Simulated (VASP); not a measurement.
# LiTaO3 (R3c) in VASP: further runs

Aim: see how the results for LiTaO3 move with the level of theory and the settings. Levels: PBEsol, r2SCAN. Tasks: band structure.

All numbers are computed with VASP 6.6.1; they aren't measurements. Logs are shortened: lines on timing, memory, paths and dates and some standing lists are left out, and cuts for length are marked.

## (1) The structure

It takes space group R3c (No. 161, trigonal). The conventional cell has a = 5.140 Å, b = 5.140 Å, c = 13.772 Å, α = 90.00°, β = 90.00°, γ = 120.00°. Li (site symmetry 3) is surrounded by 6 O at 2.03 to 2.28 Å. Ta (site symmetry 3) has 6 O at 1.92 to 2.06 Å as nearest neighbours. Around O (site symmetry 1) lie 2 Ta at 1.92 to 2.06 Å and 1 Li at 2.03 Å.

## (2) Band structure, PBEsol

Input file INCAR:

```
SYSTEM = LiTaO3
  PREC = Accurate
  ENCUT = 520
  EDIFF = 1E-7
  ISMEAR = 0
  SIGMA = 0.02
  LREAL = .FALSE.
  LASPH = .TRUE.
  NELM = 60
  ALGO = Normal
  ISIF = 2
  LWAVE = .FALSE.
  LCHARG = .FALSE.
  LMAXMIX = 4
  GGA = PS
```

Input file KPOINTS:

```
Automatic mesh
0
G
  6 6 6
  0 0 0
```

Input file POSCAR:

```
LiTaO3
1.0
    2.5700900000      1.4838400000      4.5907200000
   -2.5700900000      1.4838400000      4.5907200000
    0.0000000000     -2.9676800000      4.5907200000
Li Ta O
2 2 6
Direct
    0.7173400000      0.7173400000      0.7173400000
    0.2173400000      0.2173400000      0.2173400000
    0.0006800000      0.0006800000      0.0006800000
    0.5006800000      0.5006800000      0.5006800000
    0.2743400000      0.6338600000      0.8826800000
    0.6338600000      0.8826800000      0.2743400000
    0.8826800000      0.2743400000      0.6338600000
    0.3826800000      0.1338600000      0.7743400000
    0.7743400000      0.3826800000      0.1338600000
    0.1338600000      0.7743400000      0.3826800000
```

Input file KPOINTS_OPT:

```
path GLB1,BZGX,QFP1Z,LP
15
line-mode
reciprocal
 0.0000000000  0.0000000000  0.0000000000  G
 0.5000000000  0.0000000000  0.0000000000  L

 0.5000000000  0.0000000000  0.0000000000  L
 0.5000000000  0.2363167321 -0.2363167321  B1

 0.7636832679  0.5000000000  0.2363167321  B
 0.5000000000  0.5000000000  0.5000000000  Z

 0.5000000000  0.5000000000  0.5000000000  Z
 0.0000000000  0.0000000000  0.0000000000  G

 0.0000000000  0.0000000000  0.0000000000  G
 0.3681583661  0.0000000000 -0.3681583661  X

 0.6318416339  0.3681583661  0.0000000000  Q
 0.5000000000  0.5000000000  0.0000000000  F

 0.5000000000  0.5000000000  0.0000000000  F
 0.6318416339  0.6318416339  0.2363167321  P1

 0.6318416339  0.6318416339  0.2363167321  P1
 0.5000000000  0.5000000000  0.5000000000  Z

 0.5000000000  0.0000000000  0.0000000000  L
 0.7636832679  0.3681583661  0.3681583661  P
```

Potentials or basis: VASP PAW PBE potentials, release 64 (Li_sv, Ta_pv, O).

Started as:

```
> cat potpaw_PBE.64/Li_sv/POTCAR potpaw_PBE.64/Ta_pv/POTCAR potpaw_PBE.64/O/POTCAR > POTCAR
> mpirun -np 1 vasp_std > vasp.out
```

OUTCAR:

```text
SYSTEM = LiTaO3
   PREC = Accurate
   ENCUT = 520
   EDIFF = 1E-7
   ISMEAR = 0
   LREAL = .FALSE.
   LASPH = .TRUE.
   NELM = 60
   ISIF = 2
   GGA = PS

 ion  position               nearest neighbor table
   1  0.717  0.717  0.717-  10 2.03   9 2.03   8 2.03   6 2.28   5 2.28   7 2.28   4 2.98   3 3.05
                             3 3.05   3 3.05
   2  0.217  0.217  0.217-   5 2.03   7 2.03   6 2.03   8 2.28  10 2.28   9 2.28   3 2.98   4 3.05
                             4 3.05   4 3.05
   3  0.001  0.001  0.001-   6 1.92   7 1.92   5 1.92   8 2.06  10 2.06   9 2.06   2 2.98   1 3.05
                             1 3.05   1 3.05
   4  0.501  0.501  0.501-   8 1.92   9 1.92  10 1.92   6 2.06   5 2.06   7 2.06   1 2.98   2 3.05
                             2 3.05   2 3.05
   5  0.274  0.634  0.883-   3 1.92   2 2.03   4 2.06   1 2.28
   6  0.634  0.883  0.274-   3 1.92   2 2.03   4 2.06   1 2.28
   7  0.883  0.274  0.634-   3 1.92   2 2.03   4 2.06   1 2.28
   8  0.383  0.134  0.774-   4 1.92   1 2.03   3 2.06   2 2.28
   9  0.774  0.383  0.134-   4 1.92   1 2.03   3 2.06   2 2.28
  10  0.134  0.774  0.383-   4 1.92   1 2.03   3 2.06   2 2.28

  LATTYP: Found a trigonal (rhomboedric) cell.
 ALAT       =     5.4664297189
 COS(alpha) =     0.5579014183

  Lattice vectors:

 A1 = (   2.5700900000,   1.4838400000,   4.5907200000)
 A2 = (  -2.5700900000,   1.4838400000,   4.5907200000)
 A3 = (   0.0000000000,  -2.9676800000,   4.5907200000)

Analysis of symmetry for initial positions (statically):
=====================================================================
 Subroutine PRICEL returns:
 Original cell was already a primitive cell.

 Routine SETGRP: Setting up the symmetry group for a
 trigonal (rhombohedral) supercell.

 Subroutine GETGRP returns: Found  6 space group operations
 (whereof  3 operations were pure point group operations)
 out of a pool of 12 trial point group operations.

The static configuration has the point symmetry C_3 .
 The point group associated with its full space group is C_3v.

Analysis of symmetry for dynamics (positions and initial velocities):
=====================================================================
 Subroutine PRICEL returns:
 Original cell was already a primitive cell.

 Routine SETGRP: Setting up the symmetry group for a
 trigonal (rhombohedral) supercell.

 Subroutine GETGRP returns: Found  6 space group operations
 (whereof  3 operations were pure point group operations)
 out of a pool of 12 trial point group operations.

The dynamic configuration has the point symmetry C_3 .
 The point group associated with its full space group is C_3v.

 Subroutine INISYM returns: Found  6 space group operations
 (whereof  3 operations are pure point group operations),
 and found     1 'primitive' translations

----------------------------------------------------------------------------------------

                                     Primitive cell

  volume of cell :     105.0431

  direct lattice vectors                    reciprocal lattice vectors
     2.570090000  1.483840000  4.590720000     0.194545716  0.112321185  0.072610251
    -2.570090000  1.483840000  4.590720000    -0.194545716  0.112321185  0.072610251
     0.000000000 -2.967680000  4.590720000     0.000000000 -0.224642369  0.072610251

  length of vectors
     5.466429719  5.466429719  5.466427965     0.236085436  0.236085436  0.236085668

  position of ions in fractional coordinates (direct lattice)
     0.717340000  0.717340000  0.717340000
     0.217340000  0.217340000  0.217340000
     0.000680000  0.000680000  0.000680000
     0.500680000  0.500680000  0.500680000
     0.274340000  0.633860000  0.882680000
     0.633860000  0.882680000  0.274340000
     0.882680000  0.274340000  0.633860000
     0.382680000  0.133860000  0.774340000
     0.774340000  0.382680000  0.133860000
     0.133860000  0.774340000  0.382680000

  ion indices of the primitive-cell ions
   primitive index   ion index
                 1           1
                 2           2
                 3           3
                 4           4
                 5           5
                 6           6
                 7           7
                 8           8
                 9           9
                10          10

----------------------------------------------------------------------------------------

 KPOINTS: Automatic mesh

Automatic generation of k-mesh.
 Grid dimensions read from file:
 generate k-points for:    6    6    6

 Generating k-lattice:

  Cartesian coordinates                     Fractional coordinates (reciprocal lattice)
     0.032424286  0.018720197  0.012101709     0.166666667  0.000000000  0.000000000
    -0.032424286  0.018720197  0.012101709     0.000000000  0.166666667  0.000000000
     0.000000000 -0.037440395  0.012101709     0.000000000  0.000000000  0.166666667

  Length of vectors
     0.039347573  0.039347573  0.039347611

  Shift w.r.t. Gamma in fractional coordinates (k-lattice)
     0.000000000  0.000000000  0.000000000

 Subroutine IBZKPT returns following result:
 ===========================================

 Found     32 irreducible k-points:

 Following reciprocal coordinates:
            Coordinates               Weight
  0.000000  0.000000  0.000000      1.000000
  0.166667  0.000000 -0.000000      6.000000
  0.333333 -0.000000  0.000000      6.000000
  0.500000 -0.000000  0.000000      3.000000
  0.166667  0.166667  0.000000      6.000000
  0.333333  0.166667  0.000000     12.000000
[... 16 lines left out ...]
  0.500000  0.500000  0.166667      6.000000
 -0.333333  0.500000  0.166667     12.000000
 [... further k-points ...]
   k-points           NKPTS =     32   k-points in BZ     NKDIM =     32   number of bands    NBANDS=     38
   number of dos      NEDOS =    301   number of ions     NIONS =     10
   total plane-waves  NPLWV =  74088
   dimension x,y,z NGX =    42 NGY =   42 NGZ =   42
   dimension x,y,z NGXF=    84 NGYF=   84 NGZF=   84
   ions per type =               2   2   6
   NGX,Y,Z   is equivalent  to a cutoff of  12.77, 12.77, 12.77 a.u.
   NGXF,Y,Z  is equivalent  to a cutoff of  25.55, 25.55, 25.55 a.u.
 SYSTEM =  LiTaO3
   PREC   = accura    normal or accurate (medium, high low for compatibility)
   ISTART =      0    job   : 0-new  1-cont  2-samecut
   ICHARG =      2    charge: 1-file 2-atom 10-const
   ISPIN  =      1    spin polarized calculation?
   LNONCOLLINEAR =      F non collinear calculations
   LSORBIT =      F    spin-orbit coupling
   LASPH  =      T    aspherical Exc in radial PAW
   ENCUT  =  520.0 eV  38.22 Ry    6.18 a.u.  10.16 10.16 10.16*2*pi/ulx,y,z
   NELM   =     60;   NELMIN=  2; NELMDL= -5     # of ELM steps
   EDIFF  = 0.1E-06   stopping-criterion for ELM
   LREAL  =      F    real-space projection
   EDIFFG = 0.1E-05   stopping-criterion for IOM
   NSW    =      0    number of steps for IOM
   IBRION =     -1    ionic relax: 0-MD 1-quasi-New 2-CG
   NFREE  =      0    steps in history (QN), initial steepest desc. (CG)
   ISIF   =      2    stress and relaxation
   ISYM   =      2    0-nonsym 1-usesym 2-fastsym
   POTIM  = 0.5000    time-step for ionic-motion
   TEBEG  =    0.0;   TEEND  =   0.0 temperature during run
   PSTRESS=    0.0 pullay stress
   NELECT =      64.0000    total number of electrons
   NUPDOWN=      -1.0000    fix difference up-down
   EMIN   =  10.00;   EMAX   =-10.00  energy-range for DOS
   EFERMI =   0.00;   METHOD = LEGACY
   ISMEAR =     0;   SIGMA  =   0.02  broadening in eV -4-tet -1-fermi 0-gaus
   EFERMI_NEDOS =   21; number of points for ismear=-14 and -15
   IALGO  =     38    algorithm
   IMIX   =      4    mixing-type and parameters
     AMIX     =   0.40;   BMIX     =  1.00
     AMIX_MAG =   1.60;   BMIX_MAG =  1.00
  volume/ion in A,a.u.               =      10.50        70.89
  Fermi-wavevector in a.u.,A,eV,Ry     =   1.387860  2.622675 26.206936  1.926155
  Thomas-Fermi vector in A             =   2.512041
   LORBIT       =      0    0 simple, 1 ext, 2 COOP (PROOUT), +10 PAW based schemes
   GGA     = PS    functional components
   LHFCALC =     F    Hartree Fock is set to
   AEXX    =    0.0000 exact exchange contribution
   IVDW    =     0    specifies the selected vdW correction
   LEPSILON=     F    determine dielectric tensor
   LRPA    =     F    only Hartree local field effects (RPA)
 non-spin polarized calculation
 Gauss-broadening in eV      SIGMA  =   0.02
  energy-cutoff  :      520.00
  volume of cell :      105.04
 maximum number of plane-waves:      2852
 NGX is ok and might be reduce to    42
   NGX = 21   NGY = 21   NGZ = 21

 number of electron      64.0000003 magnetization

 Free energy of the ion-electron system (eV)
  ---------------------------------------------------
  ext. energy  EPLUGINS =         0.00000000
  ---------------------------------------------------
  free energy    TOTEN  =       -87.78500208 eV

  energy without entropy =      -87.78500208  energy(sigma->0) =      -87.78500208

 E-fermi :   1.8906     XC(G=0): -11.1409

 val. band max:        1.6774882999   @ k =   0.1667   0.1667   0.1667
 cond. band min:       5.3841166389   @ k =   0.0000   0.0000   0.0000
 fundamental gap:      3.7066283391
 Fermi energy:         1.8905947834

 k-point     1 :       0.0000    0.0000    0.0000
  band No.  band energies     occupation
      1     -40.2127      2.00000
      2     -40.2097      2.00000
      3     -31.9502      2.00000
      4     -31.9502      2.00000
      5     -31.9228      2.00000
      6     -31.8334      2.00000
[... 30 lines left out ...]
     37       7.4828      0.00000
     38       8.1379      0.00000
[... 941 lines left out ...]
     37       7.5432      0.00000
     38       7.8019      0.00000

 [... further k-points ...]

------------------------ aborting loop because EDIFF is reached ----------------------------------------

  FORCE on cell =-STRESS in cart. coord.  units (eV):
  Direction    XX          YY          ZZ          XY          YZ          ZX
  --------------------------------------------------------------------------------------
  -------------------------------------------------------------------------------------
  Total        0.1819534      0.1819529      0.1725388      0.0000000     -0.0000000     -0.0000000
  in kB        2.7752573      2.7752492      2.6316605      0.0000000     -0.0000000     -0.0000000
  external PRESSURE =       2.7273890 kB  Pullay stress =       0.0000000 kB

 VOLUME and BASIS-vectors are now :
 -----------------------------------------------------------------------------
  energy-cutoff  :      520.00
  volume of cell :      105.04
      direct lattice vectors                 reciprocal lattice vectors
     2.570090000  1.483840000  4.590720000     0.194545716  0.112321185  0.072610251
    -2.570090000  1.483840000  4.590720000    -0.194545716  0.112321185  0.072610251
     0.000000000 -2.967680000  4.590720000     0.000000000 -0.224642369  0.072610251

 POSITION                                       TOTAL-FORCE (eV/Angst)
 -----------------------------------------------------------------------------------
      0.00000      0.00000      9.87932         0.000000      0.000000     -0.002627
      0.00000      0.00000      2.99324         0.000000      0.000000     -0.002627
      0.00000      0.00000      0.00937         0.000000      0.000000      0.000054
      0.00000      0.00000      6.89545         0.000000      0.000000      0.000054
     -0.92400     -1.27189      8.22143        -0.001773     -0.000980      0.000858
     -0.63949      1.43615      8.22143         0.000038      0.002026      0.000858
      1.56349     -0.16426      8.22143         0.001736     -0.001046      0.000858
      0.63949     -1.53153      5.92607        -0.000038      0.002026      0.000858
      1.00660      1.31958      5.92607        -0.001736     -0.001046      0.000858
     -1.64609      0.21195      5.92607         0.001773     -0.000980      0.000858
 -----------------------------------------------------------------------------------
    total drift:                               -0.000000     -0.000065     -0.002101

  FREE ENERGIE OF THE ION-ELECTRON SYSTEM (eV)
  ---------------------------------------------------
  free  energy   TOTEN  =       -87.7850020796 eV

  energy  without entropy=      -87.7850020796  energy(sigma->0) =      -87.78500208
```

Wall time 10 min (1 thread of Intel Xeon Platinum 8488C (Sapphire Rapids), shared host); peak memory 0.38 GiB.

Results:

| Property | Result |
| --- | --- |
| Free energy | -87.7850 eV |
| Band gap on the k mesh | 3.71 eV, indirect (least direct gap 3.73 eV) |
| Band gap along the path | 3.71 eV, indirect (least direct gap 3.73 eV) |

Forces in eV/Å, atoms in the order of the input:
```
Li   0.000  0.000 -0.003
Li   0.000  0.000 -0.003
Ta   0.000  0.000  0.000
Ta   0.000  0.000  0.000
O   -0.002 -0.001  0.001
O    0.000  0.002  0.001
O    0.002 -0.001  0.001
O    0.000  0.002  0.001
O   -0.002 -0.001  0.001
O    0.002 -0.001  0.001
```

Levels at the corners of the path, in eV from the valence-band top:
| point | band 28 | band 29 | band 30 | band 31 | band 32 | band 33 | band 34 | band 35 | band 36 | band 37 |
| --- | --- | --- | --- | --- | --- | --- | --- | --- | --- | --- |
| Γ | -0.46 | -0.46 | -0.31 | -0.02 | -0.02 | 3.71 | 3.71 | 4.03 | 5.81 | 5.81 |
| L | -0.39 | -0.34 | -0.34 | -0.25 | -0.25 | 4.59 | 4.59 | 5.24 | 5.24 | 5.45 |
| L | -0.39 | -0.34 | -0.34 | -0.25 | -0.25 | 4.59 | 4.59 | 5.24 | 5.24 | 5.45 |
| B1 | -1.04 | -0.70 | -0.70 | -0.32 | -0.32 | 4.31 | 4.31 | 5.15 | 5.15 | 5.95 |
| B | -1.04 | -0.70 | -0.70 | -0.32 | -0.32 | 4.31 | 4.31 | 5.15 | 5.15 | 5.95 |
| Z | -0.72 | -0.29 | -0.29 | -0.29 | -0.29 | 5.15 | 5.15 | 5.44 | 5.44 | 5.44 |
| Z | -0.72 | -0.29 | -0.29 | -0.29 | -0.29 | 5.15 | 5.15 | 5.44 | 5.44 | 5.44 |
| Γ | -0.46 | -0.46 | -0.31 | -0.02 | -0.02 | 3.71 | 3.71 | 4.03 | 5.81 | 5.81 |
| Γ | -0.46 | -0.46 | -0.31 | -0.02 | -0.02 | 3.71 | 3.71 | 4.03 | 5.81 | 5.81 |
| X | -0.89 | -0.84 | -0.52 | -0.43 | -0.15 | 3.94 | 4.48 | 5.14 | 5.20 | 5.90 |
| Q | -0.89 | -0.84 | -0.52 | -0.43 | -0.15 | 3.94 | 4.48 | 5.14 | 5.20 | 5.90 |
| F | -1.03 | -0.90 | -0.53 | -0.42 | -0.27 | 3.75 | 4.44 | 5.03 | 5.17 | 5.92 |
| F | -1.03 | -0.90 | -0.53 | -0.42 | -0.27 | 3.75 | 4.44 | 5.03 | 5.17 | 5.92 |
| P1 | -1.01 | -0.81 | -0.80 | -0.50 | -0.17 | 4.20 | 4.50 | 5.12 | 5.26 | 5.85 |
| P1 | -1.01 | -0.81 | -0.80 | -0.50 | -0.17 | 4.20 | 4.50 | 5.12 | 5.26 | 5.85 |
| Z | -0.72 | -0.29 | -0.29 | -0.29 | -0.29 | 5.15 | 5.15 | 5.44 | 5.44 | 5.44 |
| L | -0.39 | -0.34 | -0.34 | -0.25 | -0.25 | 4.59 | 4.59 | 5.24 | 5.24 | 5.45 |
| P | -1.01 | -0.81 | -0.80 | -0.50 | -0.17 | 4.20 | 4.50 | 5.12 | 5.26 | 5.85 |

Caveat: the cutoff is under 1.25 times the usual one of these potentials, so pressure, stress and relaxed cells hold a basis-set (Pulay) error; the PAW data sets were made with another functional, which shifts forces and pressure a little; spin-orbit coupling is left out, which moves the levels of the heavy elements. PBEsol gaps usually lie below the measured ones, often by a third to a half.

[end of part 1 of 2]
